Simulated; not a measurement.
# YbIn2Ni: Li interstitial

Computed with a plane-wave PAW code (scalar-relativistic, PAW set soft_2): PBEsol, no spin polarisation, 420 eV cutoff, k-mesh 3×3×3.

The relaxed host crystal (no gap at this level of theory):

```cif
data_structure
_symmetry_space_group_name_H-M 'P 1'
_symmetry_Int_Tables_number 1
_cell_length_a 5.5227
_cell_length_b 5.5227
_cell_length_c 7.5234
_cell_angle_alpha 90.000
_cell_angle_beta 90.000
_cell_angle_gamma 135.275
_cell_volume 161.48
loop_
_atom_site_label
_atom_site_type_symbol
_atom_site_fract_x
_atom_site_fract_y
_atom_site_fract_z
_atom_site_occupancy
Yb1 Yb 0.93691 0.06309 0.75000 1
Yb2 Yb 0.06309 0.93691 0.25000 1
In1 In 0.64643 0.35357 0.55149 1
In2 In 0.35357 0.64643 0.05149 1
In3 In 0.35357 0.64643 0.44851 1
In4 In 0.64643 0.35357 0.94851 1
Ni1 Ni 0.21981 0.78019 0.75000 1
Ni2 Ni 0.78019 0.21981 0.25000 1
```

Supercell of 24 atoms, rows of the matrix [[0,0,1],[-1,-2,0],[2,1,0]] times the cell vectors; Li interstitial at (0.083, 0.917, 0.531) in fractions of the cell above. Atoms are relaxed at the host's cell, from a start shaken by 0.05 Å near the defect.

Nearest atoms to the added Li: relaxed Yb 2.44 Å, Yb 2.51 Å, In 2.52 Å, In 2.52 Å, Ni 2.54 Å, In 2.80 Å, In 2.80 Å.

```tsv
charge	gap of the cell on the mesh (eV)
0	0.00
```

Formation energy of the neutral defect: 1.58 eV, taking atoms from and to the elements' standard states (no corrections for gases), so it belongs to those chemical potentials alone.

Relaxed cell at charge 0:

```
YbIn2Ni Li_i charge 0
1.0
     0.0000    0.0000    7.5234
    -6.3036   -5.1074    0.0000
     6.3036   -5.1074    0.0000
Yb In Ni Li
6 12 6 1
Direct
  0.7501 0.9355 0.9405
  0.7962 0.2532 0.5874
  0.7501 0.6062 0.2697
  0.2535 0.0599 0.0653
  0.1847 0.4047 0.7389
  0.2535 0.7310 0.3941
  0.5521 0.6636 0.6428
  0.5496 0.9808 0.3150
  0.5521 0.3086 0.9979
  0.0600 0.3593 0.3475
  0.0519 0.6914 0.0257
  0.0600 0.0133 0.6935
  0.4538 0.3565 0.3659
  0.4530 0.6781 0.0123
  0.4538 0.0316 0.6907
  0.9415 0.6551 0.6399
  0.9553 0.9745 0.3087
  0.9415 0.3057 0.9894
  0.7528 0.2163 0.2268
  0.7594 0.5431 0.8773
  0.7528 0.8925 0.5505
  0.2513 0.7775 0.7813
  0.2480 0.1242 0.4584
  0.2513 0.4471 0.1117
  0.5074 0.3771 0.7113
```

Caveats: 4f shell without a U, which puts 4f levels too near the Fermi level; a metal with Cr, Mn, Fe, Co or Ni was run without spin, and may be magnetic; small supercell, so energies and levels can be off by tenths of an eV; one random start near the defect, so other minima are possible.

Wall-clock times, where recorded: PBEsol single point (24 atoms), 6.7 s; PBEsol cell relaxation (8 atoms), 31 s; PBEsol relaxation (25 atoms), 2.1 min. They ran on 8 threads of Intel Xeon 6975P-C (Granite Rapids). Launch command: `dft run input.yaml --threads 8 --pin off --max-ram 14336MiB --backend cpu --events-out ev --progress --plain --runs-dir out`. Each time covers all that its run computed. The machines were shared, so the times are rough. The program was a development build.
